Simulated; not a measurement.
# LaZn: the crystal squeezed far, part 2 of 2

How does LaZn answer strong compression? Methods of the runs shown: PAW. Its runs: volume scaled by 1 (PAW); volume scaled by 0.65 (PAW); volume scaled by 0.6 (PAW); volume scaled by 0.45 (PAW).

DFT PBE; a database cell (COD).

### 5 Volume scaled by 0.45, PAW

input.yaml

```yaml
crystal:
  lattice:
    - [2.8736603715, 0.0, 0.0]
    - [0.0, 2.8736603715, 0.0]
    - [0.0, 0.0, 2.8736603715]
  atoms:
    - { symbol: La, position: [0.5, 0.5, 0.5] }
    - { symbol: Zn, position: [0.0, 0.0, 0.0] }
kpoints:
  mp_grid: { grid: [10, 10, 10] }
  band_path:
    path:
      - [0.0, 0.0, 0.0]
      - [0.0, 0.5, 0.0]
      - [0.5, 0.5, 0.0]
      - [0.0, 0.0, 0.0]
      - [0.5, 0.5, 0.5]
      - [0.0, 0.5, 0.0]
      - [0.5, 0.5, 0.5]
      - [0.5, 0.5, 0.0]
    npoints: 6
scf:
  occupations: { method: fermi_dirac, width: 0.05 }
hamiltonian:
  xc: pbe
  pseudopotentials: { kind: paw }
output:
  forces: true
  stress: true
  eigenvalues: true
  populations: true
  write_density: true
  write_potential: true
  elf: true
  volumetric_format: npy
```

Command:

```console
$ dft run input.yaml --threads 1 --pin off --max-ram 2048MiB --backend cpu --events-out ev --progress --plain --runs-dir out
```

Standard output:

```text
La: projections on atomic orbitals take those of the free atom [Kr 4d10] 4f0 5s2 5p6 5d1 6s2, of charge +0.00 (hamiltonian.pseudopotentials.projection_atoms); the dataset's partial waves leave at most 1.9e-5 of an orbital's norm unspanned inside its sphere
Engine: dft
Pseudopotentials: kind: paw
Pseudopotential: La, paw, valence charge 11, recommended cutoff 420 eV (normal)
Pseudopotential: Zn, paw, valence charge 12, recommended cutoff 420 eV (normal)
Functional definition: PBE
  parameter kappa = 0.804
  parameter beta = 0.06672455060314922
  exchange = pbe_x(kappa = kappa, mu = beta*pi^2/3)
  correlation = pbe_c(beta = beta)
Crystal: 2 atoms, lattice volume = 23.730 Å³
Basis set: ecut = 420 eV, 461 PW (Γ), exchange–correlation on 40×40×40 points (8 copies of the dense FFT grid, shifted against one another)
Bands: 16, of which v1, the nominal top of the filled ones, is band 12 counted from 1 (11 counted from 0)
Symmetry: 48 space group operations
Space group: Pm-3m (ITA 221), of the structure as read, at distance tolerance 2.9e-5 Å
k-points: 56 of 1000
Non-local potential: La, projectors of the file, l = 0: 3, l = 1: 2, l = 2: 2, l = 3: 3
Non-local potential: Zn, projectors of the file, l = 0: 2, l = 1: 2, l = 2: 3, l = 3: 1
PAW form: soft (Blöchl's): semilocal exchange-correlation on the pseudo side does not see the compensation charge
PAW one-centre angular grid: La, 590 points (default); XC on 64 Gauss nodes
PAW one-centre angular grid: Zn, 590 points (default); XC on 64 Gauss nodes
Initial density: superposition of atomic densities (neutral atoms: chi_scale 0, normalization atom), corrected by the library's trained network
Initial wavefunctions: pseudopotential atomic-orbital guess
Functional: x = pbe(κ = 0.804, μ = 0.2195149727645171), c = pbe(β = 0.06672455060314922)
SCF iter   1: F=—  HF=-9561.124736 eV  |F-HF|=—  |Δ(HF+E_count)|=         —  Δρ=1.89e-2  dr2=6.25e-2  ethr=1.77e-3  ⟨swp⟩=5.7  Hψ=4243  notcnv=0
preconditioner: auto → none  [metal: Δε(μ)=0.044 eV  Ē_g=14.199 eV  σ=0.050 eV  W_gap=0.22  n_scr=6 (ndim 8)  ℏωp=36.6 eV  f_vac=0.000  D(μ)=1.49/eV (n_scr^D=18)  sad-step TF]
SCF iter   2: F=—  HF=-9561.111556 eV  |F-HF|=—  |Δ(HF+E_count)|=   1.32e-2  Δρ=8.01e-3  dr2=1.06e-2  ethr=2.72e-4  ⟨swp⟩=3.7  Hψ=2306  notcnv=0  defer=2
SCF iter   3: F=—  HF=-9561.108691 eV  |F-HF|=—  |Δ(HF+E_count)|=   2.87e-3  Δρ=5.50e-3  dr2=4.09e-3  ethr=4.61e-5  ⟨swp⟩=2.3  Hψ=1773  notcnv=0  defer=2
SCF iter   4: F=—  HF=-9561.107120 eV  |F-HF|=—  |Δ(HF+E_count)|=   1.57e-3  Δρ=1.21e-3  dr2=1.48e-4  ethr=1.78e-5  ⟨swp⟩=2.0  Hψ=1462  notcnv=0  defer=2
SCF iter   5: F=—  HF=-9561.107224 eV  |F-HF|=—  |Δ(HF+E_count)|=   1.04e-4  Δρ=4.83e-4  dr2=3.70e-5  ethr=6.44e-7  ⟨swp⟩=2.0  Hψ=1637  notcnv=0  defer=2
SCF iter   6: F=—  HF=-9561.107236 eV  |F-HF|=—  |Δ(HF+E_count)|=   1.28e-5  Δρ=8.55e-5  dr2=2.12e-6  ethr=1.61e-7  ⟨swp⟩=2.1  Hψ=1484  notcnv=0  defer=2
SCF iter   7: F=-9561.107236 eV  HF=-9561.107236 eV  |F-HF|=5.84e-8  |Δ(HF+E_count)|=   6.55e-7  Δρ=1.55e-5  dr2=6.54e-8  ethr=4.35e-10  ⟨swp⟩=8.9  Hψ=7409  notcnv=0
SCF 1 converged in 7 iterations: F = -9561.107236 eV  dr2 = 6.54e-8
NSCF: frozen V_eff on 43 k-points
SCF converged after 7 iterations
Free energy (F): -9561.107236 eV
Harris-Foulkes:  -9561.107236 eV  (|F-HF|=5.84e-8)
Internal energy: -9561.096123 eV  (E = F + TS)
E sigma→0 (E₀):  -9561.101679 eV
Entropy (-TS):   -0.011113 eV (-5.557 meV/atom)
Fermi energy:    26.162547 eV
--- Per-component energies (eV) ---
  E_band       = 330.947353
  E_kinetic    = 366.607170
  E_local      = -1303.362671  (includes V_loc(G=0)·N_el)
  E_nonlocal   = 707.746381
  E_hartree    = 614.372294
  E_xc         = -294.482200
  E_vxc        = -223.583559  (∫ρ·V_xc dr)
  E_paw        = -7237.734343  (= ΣΔE_a)
  E_vpaw       = -445.206811  (= ΣTr[D̂ρ^β])
  E_aug_tail   = -0.000366  (compensation charges beyond the density's cutoff)
  E_ewald      = -2414.242387
  E_smearing   = -0.011113  (= −TS)
  E_closure    = 0.000000  (closes the sum)
  Σ components = -9561.107236   (vs F -9561.107236, Δ=0.00e0)
--- Forces (eV/Å), atoms counted from 1 ---
  atom   1  La     0.00000000    -0.00000000     0.00000000
  atom   2  Zn    -0.00000000    -0.00000000     0.00000000
  max |Σ_I F_I| component: 1.01e-29 eV/Å
--- Stress (GPa, compression-positive) ---
      184.746900       0.000000       0.000000
        0.000000     184.746900       0.000000
        0.000000       0.000000     184.746900
  P = ⅓ Tr σ = 184.7469 GPa (1847.469 kbar)
--- Band table (eV; the first three rows and the last of 56) ---
  k-point 0: bands = ["-7.3522", "11.6731", "11.6731", "11.6731", "15.6886", "15.6886", "16.8958", "16.8958", "16.8958", "20.1635", "24.5470", "24.5470", "29.3526", "29.3526", "29.3526", "29.9306"]
  k-point 1: bands = ["-7.2587", "10.7605", "11.6973", "11.6973", "15.7265", "15.9715", "16.8984", "16.9606", "16.9606", "20.6971", "24.5513", "25.0958", "29.2606", "29.3775", "29.3775", "29.6908"]
  k-point 2: bands = ["-7.0006", "8.9736", "11.7581", "11.7581", "15.8279", "16.4299", "16.9052", "17.1512", "17.1512", "21.6102", "24.5638", "26.7651", "28.9482", "29.0105", "29.2133", "29.2133"]
  k-point 55: bands = ["-4.1143", "7.7445", "7.7445", "7.7445", "17.4211", "17.4211", "17.9155", "17.9155", "17.9155", "20.1918", "20.1918", "20.1918", "24.1770", "30.1793", "30.1793", "30.1793"]
--- Löwdin populations: 2 sites ---
  site symbol       q [e]
     0     La     12.4925
     1     Zn     10.3757
  spilling = 0.005731 (of n_electrons = 23.000000)
```

It took 2.9 s on 1 thread of Arm Neoverse V1, shared host; peak memory 0.32 GiB.

Read from it: pressure 184.75 GPa; no gap.

Levels at the path's labelled points, in eV from the Fermi level:

| point | band 9 | band 10 | band 11 | band 12 | band 13 | band 14 | band 15 |
| --- | --- | --- | --- | --- | --- | --- | --- |
| Γ | -9.27 | -6.00 | -1.62 | -1.62 | 3.19 | 3.19 | 3.19 |
| X | -8.32 | -2.34 | -1.55 | -0.70 | 0.98 | 0.98 | 2.13 |
| M | -8.76 | -6.78 | 1.00 | 1.00 | 1.60 | 2.63 | 4.13 |
| Γ | -9.27 | -6.00 | -1.62 | -1.62 | 3.19 | 3.19 | 3.19 |
| R | -8.25 | -5.97 | -5.97 | -5.97 | -1.99 | 4.02 | 4.02 |
| X | -8.32 | -2.34 | -1.55 | -0.70 | 0.98 | 0.98 | 2.13 |
| R | -8.25 | -5.97 | -5.97 | -5.97 | -1.99 | 4.02 | 4.02 |
| M | -8.76 | -6.78 | 1.00 | 1.00 | 1.60 | 2.63 | 4.13 |

Density in a lattice plane of the grid's cell (edges 2.87 and 2.87 Å, at 0.000 of the third edge), which holds Zn.

Ten even steps from '0' (0.31 e/Å³) to '9' (45.44 e/Å³):
```
754210000000000000001245
432100000000000000000123
111000000000000000000011
000000000000000000000000
000000000000000000000000
000000000000000000000000
000000000000000000000000
000000000000000000000000
000000000000000000000000
000000000000000000000000
000000000000000000000000
000000000000000000000000
000000000000000000000000
000000000000000000000000
000000000000000000000000
000000000000000000000000
111000000000000000000011
432100000000000000000123
754210000000000000001245
975210000000000000001257
```
Columns run along the first of these edges and rows up along the second, over one cell in 24 and 20 even steps from the bottom left corner. Atoms in the plane (fractional): Zn at (0.00, 0.00).

ELF in the same plane.

Ten even steps from '0' (0.00) to '9' (0.41):
```
000012567789998776521000
000023567788888776532000
001135667777777776653110
123456666666666666665432
445566666655555666666554
666666665554445556666666
777776655544444555667777
888776554444444445567788
998876554444444445567889
999876544444444444567899
998876554444444445567889
888776554444444445567788
777776655544444555667777
666666665554445556666666
445566666655555666666554
123456666666666666665432
001135667777777776653110
000023567788888776532000
000012567789998776521000
000012467889998876421000
```
Columns run along the first of these edges and rows up along the second, over one cell in 24 and 20 even steps from the bottom left corner. Atoms in the plane (fractional): Zn at (0.00, 0.00).

Both are smooth fields of the valence electrons: close to the nuclei they are not physical.

### 6 Side by side

| method | volume over the first | volume (Å³/atom) | pressure (GPa) | SCF cycles, all passes | time |
| --- | --- | --- | --- | --- | --- |
| PAW | 1 | 26.367 | 0.53 | 6 | 5.1 s |
| PAW | 0.65 | 17.139 | 48.75 | 6 | 3.4 s |
| PAW | 0.6 | 15.820 | 67.22 | 6 | 3.6 s |
| PAW | 0.45 | 11.865 | 184.75 | 7 | 2.9 s |

### 7 Outcome

The summary covers parts 1 to 2.

| quantity | value |
| --- | --- |
| PAW pressure at 0.45 of the volume | 184.7 GPa |
| fitted bulk modulus at zero pressure (PAW) | 46 GPa |
| its pressure derivative | 3.95 |

By PAW the pressure climbs to 185 GPa at 0.45 of the first volume. One third-order Birch-Murnaghan curve follows these points (B₀ = 46 GPa, B′ = 3.95, misfit at most 0.12 GPa). A fit over so wide a range leans to the high pressures, so B₀ can be off by several per cent. No all-electron run checks these rows here, and frozen cores can fail under such compression. The ions are at rest, and the electrons smeared by 0.05 eV. Spin-orbit coupling is left out, though the cell holds La; in elements this heavy it can shift bands and gaps by tenths of an eV.
